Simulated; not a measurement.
# NbMoW: squeezing one contact

The task here is to estimate one member of a computed series from the others.

Program: an electronic-structure code. Level of theory: DFT PBEsol, with the methods named in each step. These are calculated values, not measurements.

7 further runs of the same task are left out: 1 for a known fault of the program, 6 that didn't finish. Runs told in other sessions of the task aren't counted.

### Starting point

It takes space group Fmm2 (No. 42, orthorhombic). Conventional cell: a = 3.209 Å, b = 4.546 Å, c = 13.616 Å, α = 90.00°, β = 90.00°, γ = 90.00°. Nb (site symmetry mm2) is surrounded by 4 Nb at 2.78 Å and 2 Mo at 2.81 Å and 2 W at 2.82 Å. Mo (site symmetry mm2) is surrounded by 2 W at 2.70 Å and 4 Mo at 2.78 Å and 2 Nb at 2.81 Å. W (site symmetry mm2) is surrounded by 2 Mo at 2.70 Å and 4 W at 2.78 Å and 2 Nb at 2.82 Å.

As a file:

```cif
data_structure
_symmetry_space_group_name_H-M 'Fmm2'
_symmetry_Int_Tables_number 42
_cell_length_a 3.2086
_cell_length_b 4.5463
_cell_length_c 13.6163
_cell_angle_alpha 90.000
_cell_angle_beta 90.000
_cell_angle_gamma 90.000
_cell_volume 198.62
loop_
_atom_site_label
_atom_site_type_symbol
_atom_site_symmetry_multiplicity
_atom_site_Wyckoff_symbol
_atom_site_fract_x
_atom_site_fract_y
_atom_site_fract_z
_atom_site_occupancy
Nb1 Nb 4 a 0.00000 0.00000 0.66632 1
Mo1 Mo 4 a 0.00000 0.00000 0.99675 1
W1 W 4 a 0.50000 0.00000 0.83693 1
```

The file gives the conventional cell by its symmetry; the runs use the cell typed in the input.

Atoms are numbered in the order of the input: Nb1, Mo2, W3.

The first run:

The input, input.yaml:

```yaml
crystal:
  lattice:
    - [0.0, 2.27316204, 6.80817098]
    - [1.60428321, 0.0, 6.80817098]
    - [1.60428321, 2.27316204, 0.0]
  atoms:
    - { symbol: Nb, position: [0.33367754, 0.33367754, 0.66632246] }
    - { symbol: Mo, position: [0.00325105, 0.00325105, 0.99674895] }
    - { symbol: W, position: [0.66307042, 0.66307042, 0.33692958] }
kpoints:
  mp_grid: { grid: [12, 12, 12] }
scf:
  occupations: { method: fermi_dirac, width: 0.05 }
hamiltonian:
  xc: pbesol
  pseudopotentials: { kind: paw }
output:
  forces: true
  stress: true
  eigenvalues: true
  efg: { contact_densities: true }
  populations: true
```

Started as:

```console
dft run input.yaml --threads 1 --pin off --max-ram 3072MiB --backend cpu --events-out ev --progress --plain --runs-dir out
```

Among the steps run: Shortest bond scaled by 1, PAW; Shortest bond scaled by 0.94, PAW; Shortest bond scaled by 0.76, PAW; Shortest bond scaled by 0.64, PAW; Shortest bond scaled by 0.58, PAW; Shortest bond scaled by 0.58, PAW (source dft).

One table of the session follows, with a row left open; its other results are not shown here.

| method | length (Å) | F from the given length (eV/cell) | force along the bond (eV/Å) | pressure (GPa) | largest force (eV/Å) |
| --- | --- | --- | --- | --- | --- |
| PAW | 1.568 | 17.901 | 77.775 | 147.99 | 77.971 |
| PAW | 1.730 | 9.263 | 34.933 | 75.90 | 35.154 |
| PAW | 2.055 | ? | ? | ? | ? |
| PAW | 2.541 | 0.125 | 1.531 | -4.35 | 1.645 |
| PAW | 2.704 | 0.000 | 0.069 | -6.79 | 0.092 |
| PAW (source dft) | 1.568 | – | 74.365 | 142.34 | 74.567 |

**Question.** Estimate the row for PAW, 2.055.

As computed: F from the given length (eV/cell): 2.845; force along the bond (eV/Å): 11.697; pressure (GPa): 23.47; largest force (eV/Å): 12.022.

To keep in mind: Warnings in the runs' records: gradients without spin orbit.

Timing: 6 timed runs behind this (inputs of 3 atoms) took 21 s to 2.5 min of wall time each (median 37 s), on one thread of Intel Xeon Platinum 8488C (Sapphire Rapids). The hosts were shared, so the times are rough. The program was a development build.
